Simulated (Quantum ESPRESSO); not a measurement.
## LuBi2ClO4 under changes of volume

One of the cells (16.181 Å³/atom); the others are scaled copies at fixed shape and fractional positions:

```xyz
8
Lattice="3.8232 0.0000 0.0000 0.0000 3.8232 0.0000 0.0000 0.0000 8.8560" Properties=species:S:1:pos:R:3 pbc="T T T"
Bi    1.9116    1.9116    2.4859
Bi    1.9116    1.9116    6.3701
Lu    0.0000    0.0000    0.0000
Cl    0.0000    0.0000    4.4280
O     0.0000    1.9116    1.3461
O     1.9116    0.0000    1.3461
O     0.0000    1.9116    7.5099
O     1.9116    0.0000    7.5099
```

- Program: Quantum ESPRESSO 7.5
- Functional: PBE
- Potentials or basis: SSSP 1.3 efficiency PBE
- Cutoff: 748 eV
- Density cutoff: 5987 eV
- k mesh: 7 × 7 × 3
- Occupations: fermi-dirac, width 0.05 eV
- Spin: no spin polarisation

| volume (Å³/atom) | energy over the lowest point (meV/atom) | pressure (GPa) | gap on the mesh (eV) |
| --- | --- | --- | --- |
| 15.210 | 58.07 | 13.2 | 1.52 |
| 15.534 | ? | ? | ? |
| 15.857 | 17.57 | 6.6 | 1.40 |
| 16.181 | 6.56 | 3.8 | 1.35 |
| 16.504 | 0.88 | 1.3 | 1.30 |
| 16.828 | 0.00 | -0.8 | 1.24 |
| 17.152 | 3.45 | -2.9 | 1.19 |

What does the run at 15.534 Å³/atom give?

Energy over the lowest point 34.53 meV/atom; pressure 9.8 GPa; gap on the mesh 1.46 eV.

Worked out: A Birch-Murnaghan fit of order 3 (a polynomial in V^(-2/3)) to the other rows has its minimum at 16.73 Å³/atom with B0 = V·E''(V) = 114 GPa and B' = 4.5 at fixed shape and positions, which overstates the stiffness. It gives 34.49 meV/atom at 15.534 Å³/atom, against the run's 34.53, and -dE/dV = 10.0 GPa, against 9.8. A straight line through the other rows of the gap, of slope -2.73 eV per unit of ln V, gives 1.46 eV, against the run's 1.46.

Energies are extrapolated to zero smearing.

Caveats: spin-orbit coupling is left out, which as a rule narrows the gap of such compounds by several tenths of an eV; an odd mesh through Γ misses points on the zone boundary, where band edges often lie.

Cost: 7 timed runs behind this (PBE single point; inputs of 8 atoms) needed 2.5 to 3.2 min of wall time each (median 2.8 min), on 2 MPI ranks of Intel Xeon 6975P-C (Granite Rapids). Launch command: `OMP_NUM_THREADS=1 mpirun -n 2 pw.x -nk 2 -in pw.in > pw.out`. The hosts were shared with other jobs.
